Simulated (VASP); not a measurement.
# BaO2 (I4/mmm) in VASP: settings compared, part 2 of 3

VASP 6.6.1. The steps go on from the part before.

## Step 3: Band structure, MS2

The input, INCAR:

```
  PREC = Accurate
  ENCUT = 520
  EDIFF = 1E-6
  ISMEAR = -1
  SIGMA = 0.05
  LREAL = False
  LASPH = True
  NELM = 80
  ALGO = Normal
  ISIF = 2
  LWAVE = False
  LCHARG = False
  METAGGA = MS2
  LMIXTAU = True
  NBANDS = 18
```

The input, KPOINTS:

```
Automatic mesh
0
Gamma
  10 10 10
```

The input, POSCAR:

```
BaO2
1.0
   -1.9008000000      1.9008000000      3.3893000000
    1.9008000000     -1.9008000000      3.3893000000
    1.9008000000      1.9008000000     -3.3893000000
Ba O
1 2
Direct
    0.0000000000      0.0000000000      0.0000000000
    0.6093000000      0.6093000000      0.0000000000
    0.3907000000      0.3907000000      0.0000000000
```

The input, KPOINTS_OPT:

```
path GXYSGZS1NPY1Z,XP
15
line-mode
reciprocal
 0.0000000000  0.0000000000  0.0000000000  G
 0.0000000000  0.0000000000  0.5000000000  X

 0.0000000000  0.0000000000  0.5000000000  X
-0.1572616499  0.1572616499  0.5000000000  Y

-0.1572616499  0.1572616499  0.5000000000  Y
-0.3286308249  0.3286308249  0.3286308249  S

-0.3286308249  0.3286308249  0.3286308249  S
 0.0000000000  0.0000000000  0.0000000000  G

 0.0000000000  0.0000000000  0.0000000000  G
 0.5000000000  0.5000000000 -0.5000000000  Z

 0.5000000000  0.5000000000 -0.5000000000  Z
 0.3286308249  0.6713691751 -0.3286308249  S1

 0.3286308249  0.6713691751 -0.3286308249  S1
 0.0000000000  0.5000000000  0.0000000000  N

 0.0000000000  0.5000000000  0.0000000000  N
 0.2500000000  0.2500000000  0.2500000000  P

 0.2500000000  0.2500000000  0.2500000000  P
 0.5000000000  0.5000000000 -0.1572616499  Y1

 0.5000000000  0.5000000000 -0.1572616499  Y1
 0.5000000000  0.5000000000 -0.5000000000  Z

 0.0000000000  0.0000000000  0.5000000000  X
 0.2500000000  0.2500000000  0.2500000000  P
```

Potentials or basis: VASP PAW PBE potentials, release 64 (Ba_sv, O).

Launch:

```bash
$ cat potpaw_PBE.64/Ba_sv/POTCAR potpaw_PBE.64/O/POTCAR > POTCAR
$ mpirun -np 1 vasp_std > vasp.out
```

OUTCAR:

```text
PREC = Accurate
   ENCUT = 520
   EDIFF = 1E-6
   ISMEAR = -1
   LREAL = False
   LASPH = True
   NELM = 80
   ISIF = 2
   METAGGA = MS2

 ion  position               nearest neighbor table
   1  0.000  0.000  0.000-   2 2.65   3 2.65   2 2.79   2 2.79   2 2.79   3 2.79   3 2.79   3 2.79
                             2 2.79   3 2.79
   2  0.609  0.609  0.000-   3 1.48   1 2.65   1 2.79   1 2.79   1 2.79   1 2.79
   3  0.391  0.391  0.000-   2 1.48   1 2.65   1 2.79   1 2.79   1 2.79   1 2.79

  LATTYP: Found a body centered tetragonal cell.
 ALAT       =     3.8016000000
 C/A-ratio  =     1.7830913300

  Lattice vectors:

 A1 = (  -1.9008000000,   1.9008000000,   3.3893000000)
 A2 = (   1.9008000000,  -1.9008000000,   3.3893000000)
 A3 = (   1.9008000000,   1.9008000000,  -3.3893000000)

Analysis of symmetry for initial positions (statically):
=====================================================================
 Subroutine PRICEL returns:
 Original cell was already a primitive cell.

 Routine SETGRP: Setting up the symmetry group for a
 body centered tetragonal supercell.

 Subroutine GETGRP returns: Found 16 space group operations
 (whereof 16 operations were pure point group operations)
 out of a pool of 16 trial point group operations.

The static configuration has the point symmetry D_4h.

Analysis of symmetry for dynamics (positions and initial velocities):
=====================================================================
 Subroutine PRICEL returns:
 Original cell was already a primitive cell.

 Routine SETGRP: Setting up the symmetry group for a
 body centered tetragonal supercell.

 Subroutine GETGRP returns: Found 16 space group operations
 (whereof 16 operations were pure point group operations)
 out of a pool of 16 trial point group operations.

The dynamic configuration has the point symmetry D_4h.

 Subroutine INISYM returns: Found 16 space group operations
[... 111 lines left out ...]
   NUPDOWN=      -1.0000    fix difference up-down
   EMIN   =  10.00;   EMAX   =-10.00  energy-range for DOS
   EFERMI =   0.00;   METHOD = LEGACY
   ISMEAR =    -1;   SIGMA  =   0.05  broadening in eV -4-tet -1-fermi 0-gaus
   EFERMI_NEDOS =   21; number of points for ismear=-14 and -15
   IALGO  =     38    algorithm
   IMIX   =      4    mixing-type and parameters
     AMIX     =   0.40;   BMIX     =  1.00
     AMIX_MAG =   1.60;   BMIX_MAG =  1.00
  volume/ion in A,a.u.               =      16.33       110.18
  Fermi-wavevector in a.u.,A,eV,Ry     =   1.253723  2.369192 21.385913  1.571820
  Thomas-Fermi vector in A             =   2.387562
   LORBIT       =      0    0 simple, 1 ext, 2 COOP (PROOUT), +10 PAW based schemes
   METAGGA = MS2    functional components
   LHFCALC =     F    Hartree Fock is set to
   AEXX    =    0.0000 exact exchange contribution
   IVDW    =     0    specifies the selected vdW correction
   LEPSILON=     F    determine dielectric tensor
   LRPA    =     F    only Hartree local field effects (RPA)
 non-spin polarized calculation
  energy-cutoff  :      520.00
  volume of cell :       48.98
 maximum number of plane-waves:      1331
   NGX = 17   NGY = 17   NGZ = 17

 number of electron      21.9999997 magnetization

 Free energy of the ion-electron system (eV)
  ---------------------------------------------------
  ext. energy  EPLUGINS =         0.00000000
  ---------------------------------------------------
  free energy    TOTEN  =       -16.25245633 eV

  energy without entropy =      -16.25245633  energy(sigma->0) =      -16.25245633

 E-fermi :   3.3025     XC(G=0): -10.3495

 val. band max:        2.2007120144   @ k =   0.5000   0.5000   0.5000
 cond. band min:       4.6733246930   @ k =   0.5000   0.5000   0.5000
 fundamental gap:      2.4726126786
 Fermi energy:         3.3024894329

 k-point     1 :       0.0000    0.0000    0.0000
  band No.  band energies     occupation
      1     -24.4056      2.00000
      2     -19.1795      2.00000
      3     -13.1417      2.00000
      4      -8.9664      2.00000
      5      -8.9432      2.00000
      6      -8.9432      2.00000
[... 481 lines left out ...]
      5      -9.4257      2.00000
      6      -9.0730      2.00000
[... 10 lines left out ...]
     17      12.4839      0.00000
     18      14.5273      0.00000

 [... further k-points ...]
[... 5 lines left out ...]
  --------------------------------------------------------------------------------------
  -------------------------------------------------------------------------------------
  Total        0.5266847      0.5266847      2.2986606      0.0000000     -0.0000000      0.0000000
  in kB       17.2273475     17.2273475     75.1869708      0.0000000     -0.0000000      0.0000000
  external PRESSURE =      36.5472219 kB  Pullay stress =       0.0000000 kB

 VOLUME and BASIS-vectors are now :
 -----------------------------------------------------------------------------
  energy-cutoff  :      520.00
  volume of cell :       48.98
      direct lattice vectors                 reciprocal lattice vectors
    -1.900800000  1.900800000  3.389300000     0.000000000  0.263047138  0.147523087
     1.900800000 -1.900800000  3.389300000     0.263047138  0.000000000  0.147523087
     1.900800000  1.900800000 -3.389300000     0.263047138  0.263047138  0.000000000

 POSITION                                       TOTAL-FORCE (eV/Angst)
 -----------------------------------------------------------------------------------
      0.00000      0.00000      0.00000         0.000000      0.000000      0.000000
      0.00000      0.00000      4.13020        -0.000000     -0.000000      0.944026
      0.00000      0.00000      2.64840         0.000000      0.000000     -0.944026
 -----------------------------------------------------------------------------------
    total drift:                                0.000000      0.000000     -0.000000

  FREE ENERGIE OF THE ION-ELECTRON SYSTEM (eV)
  ---------------------------------------------------
  free  energy   TOTEN  =       -16.2524563313 eV

  energy  without entropy=      -16.2524563313  energy(sigma->0) =      -16.25245633
```

OSZICAR:

```text
N       E                     dE             d eps       ncg     rms          rms(c)
DAV:   1     0.964465710468E+02    0.96447E+02   -0.11377E+04  3672   0.110E+03
DAV:   2    -0.298402562351E+02   -0.12629E+03   -0.12233E+03  4746   0.236E+02
DAV:   3    -0.351852759957E+02   -0.53450E+01   -0.53194E+01  4364   0.493E+01
[... 28 lines left out ...]
       N       E                     dE             ncg
DAV:   1     0.214839290481E+05   -0.51978E+05     2268
DAV:   2     0.131649277139E+05   -0.83190E+04     2998
DAV:   3     0.128047970016E+05   -0.36013E+03     2996
DAV:   4     0.127999059207E+05   -0.48911E+01     3058
DAV:   5     0.127998025187E+05   -0.10340E+00     2954
DAV:   6     0.127997985973E+05   -0.39214E-02     3208
DAV:   7     0.127997984159E+05   -0.18140E-03     2422
DAV:   8     0.127997984099E+05   -0.59820E-05     1916
DAV:   9     0.127997984097E+05   -0.16788E-06     1466
```

Wall time 4 min (1 thread of Intel Xeon 6975P-C (Granite Rapids), shared host); peak memory 0.28 GiB.

What came out:

```
Free energy             : -16.2525 eV
Pressure                : 3.7 GPa
Largest force           : 0.944 eV/Å
Band gap on the k mesh  : 2.47 eV, direct
Band gap along the path : 2.47 eV, direct
```

Forces on the atoms (eV/Å):
```
Ba   0.000  0.000  0.000
O    0.000  0.000  0.944
O    0.000  0.000 -0.944
```

Levels at the corners of the path, in eV from the valence-band top:
```csv
point,band 8,band 9,band 10,band 11,band 12,band 13,band 14,band 15
Γ,-3.52,-3.52,-1.15,-1.15,3.66,5.26,6.22,7.89
X,-3.24,-3.16,-2.24,-0.24,5.90,6.73,7.20,8.40
X,-3.24,-3.16,-2.24,-0.24,5.90,6.73,7.20,8.40
Y,-4.03,-3.33,-1.52,-0.18,5.68,6.45,7.15,8.01
Y,-4.03,-3.33,-1.52,-0.18,5.68,6.45,7.15,8.01
S,-4.40,-4.32,-0.28,-0.17,4.86,5.29,6.30,8.15
S,-4.40,-4.32,-0.28,-0.17,4.86,5.29,6.30,8.15
Γ,-3.52,-3.52,-1.15,-1.15,3.66,5.26,6.22,7.89
Γ,-3.52,-3.52,-1.15,-1.15,3.66,5.26,6.22,7.89
Z,-3.51,-3.51,0.00,0.00,2.47,5.27,6.53,8.63
Z,-3.51,-3.51,0.00,0.00,2.47,5.27,6.53,8.63
S1,-4.40,-4.32,-0.28,-0.17,4.86,5.29,6.30,8.15
S1,-4.40,-4.32,-0.28,-0.17,4.86,5.29,6.30,8.15
N,-4.60,-4.43,-0.44,-0.33,3.80,5.48,6.47,7.65
N,-4.60,-4.43,-0.44,-0.33,3.80,5.48,6.47,7.65
P,-3.29,-3.29,-1.16,-1.16,4.32,6.92,6.92,7.23
P,-3.29,-3.29,-1.16,-1.16,4.32,6.92,6.92,7.23
Y1,-4.03,-3.33,-1.52,-0.18,5.68,6.45,7.15,8.01
Y1,-4.03,-3.33,-1.52,-0.18,5.68,6.45,7.15,8.01
Z,-3.51,-3.51,0.00,0.00,2.47,5.27,6.53,8.63
X,-3.24,-3.16,-2.24,-0.24,5.90,6.73,7.20,8.40
P,-3.29,-3.29,-1.16,-1.16,4.32,6.92,6.92,7.23
```

Caveat: the PAW data sets were made with another functional, which shifts forces and pressure a little; spin-orbit coupling is left out, which moves the levels of the heavy elements.

## Step 4: Band structure, PBE

POSCAR is that of step 3.

The input, INCAR.step1:

```
ALGO = Normal
EDIFF = 1E-6
ENCUT = 520
GGA = PE
ISIF = 2
ISMEAR = -1
LASPH = True
LCHARG = True
LREAL = False
LWAVE = False
NELM = 80
PREC = Accurate
SIGMA = 0.05
```

The input, KPOINTS.step1:

```
k-points
0
Gamma
  10 10 10
```

The input, INCAR.step2:

```
ALGO = Normal
EDIFF = 1E-6
ENCUT = 520
GGA = PE
ICHARG = 11
ISIF = 2
ISMEAR = 0
LASPH = True
LCHARG = False
LREAL = False
LWAVE = False
NELM = 80
PREC = Accurate
SIGMA = 0.05
```

The input, KPOINTS.step2:

```
path GXYSGZS1NPY1Z,XP
20
line-mode
reciprocal
 0.0000000000  0.0000000000  0.0000000000  G
 0.0000000000  0.0000000000  0.5000000000  X

 0.0000000000  0.0000000000  0.5000000000  X
-0.1572616499  0.1572616499  0.5000000000  Y

-0.1572616499  0.1572616499  0.5000000000  Y
-0.3286308249  0.3286308249  0.3286308249  S

-0.3286308249  0.3286308249  0.3286308249  S
 0.0000000000  0.0000000000  0.0000000000  G

 0.0000000000  0.0000000000  0.0000000000  G
 0.5000000000  0.5000000000 -0.5000000000  Z

 0.5000000000  0.5000000000 -0.5000000000  Z
 0.3286308249  0.6713691751 -0.3286308249  S1

 0.3286308249  0.6713691751 -0.3286308249  S1
 0.0000000000  0.5000000000  0.0000000000  N

 0.0000000000  0.5000000000  0.0000000000  N
 0.2500000000  0.2500000000  0.2500000000  P

 0.2500000000  0.2500000000  0.2500000000  P
 0.5000000000  0.5000000000 -0.1572616499  Y1

 0.5000000000  0.5000000000 -0.1572616499  Y1
 0.5000000000  0.5000000000 -0.5000000000  Z

 0.0000000000  0.0000000000  0.5000000000  X
 0.2500000000  0.2500000000  0.2500000000  P
```

Launch:

```bash
$ cat potpaw_PBE.64/Ba_sv/POTCAR potpaw_PBE.64/O/POTCAR > POTCAR
$ cp INCAR.step1 INCAR
$ cp KPOINTS.step1 KPOINTS
$ mpirun -np 1 vasp_std > vasp.out
$ cp INCAR.step2 INCAR
$ cp KPOINTS.step2 KPOINTS
$ mpirun -np 1 vasp_std > vasp.out
```

It took 2.5 min on 1 thread of Intel Xeon Platinum 8259CL at 2.50GHz (Skylake/Cascade Lake), shared host; peak memory 0.29 GiB.

Results (log left out):

```yaml
Band_gap_on_the_k_mesh: 2.16 eV, direct
Band_gap_along_the_path: 2.16 eV, direct
```

Levels at the corners of the path, in eV from the valence-band top:
```tsv
point	band 9	band 10	band 11	band 12	band 13	band 14
Γ	-3.49	-1.18	-1.18	3.32	4.69	5.18
X	-3.13	-2.30	-0.24	4.90	6.37	6.57
X	-3.13	-2.30	-0.24	4.90	6.37	6.57
Y	-3.30	-1.56	-0.19	4.77	6.00	6.79
Y	-3.30	-1.56	-0.19	4.77	6.00	6.79
S	-4.31	-0.28	-0.17	4.53	4.54	5.67
S	-4.31	-0.28	-0.17	4.53	4.54	5.67
Γ	-3.49	-1.18	-1.18	3.32	4.69	5.18
Γ	-3.49	-1.18	-1.18	3.32	4.69	5.18
Z	-3.48	0.00	0.00	2.16	4.40	5.97
Z	-3.48	0.00	0.00	2.16	4.40	5.97
S1	-4.31	-0.28	-0.17	4.53	4.54	5.67
S1	-4.31	-0.28	-0.17	4.53	4.54	5.67
N	-4.60	-0.45	-0.33	3.12	4.99	6.01
N	-4.60	-0.45	-0.33	3.12	4.99	6.01
P	-3.26	-1.19	-1.19	3.50	6.53	6.53
P	-3.26	-1.19	-1.19	3.50	6.53	6.53
Y1	-3.30	-1.56	-0.19	4.77	6.00	6.79
Y1	-3.30	-1.56	-0.19	4.77	6.00	6.79
Z	-3.48	0.00	0.00	2.16	4.40	5.97
X	-3.13	-2.30	-0.24	4.90	6.37	6.57
P	-3.26	-1.19	-1.19	3.50	6.53	6.53
```

Caveat: the log is that of the step along the path at fixed density, whose energy, stress, charges and moments have no meaning; spin-orbit coupling is left out, which moves the levels of the heavy elements.

(Continued in part 3 of 3.)
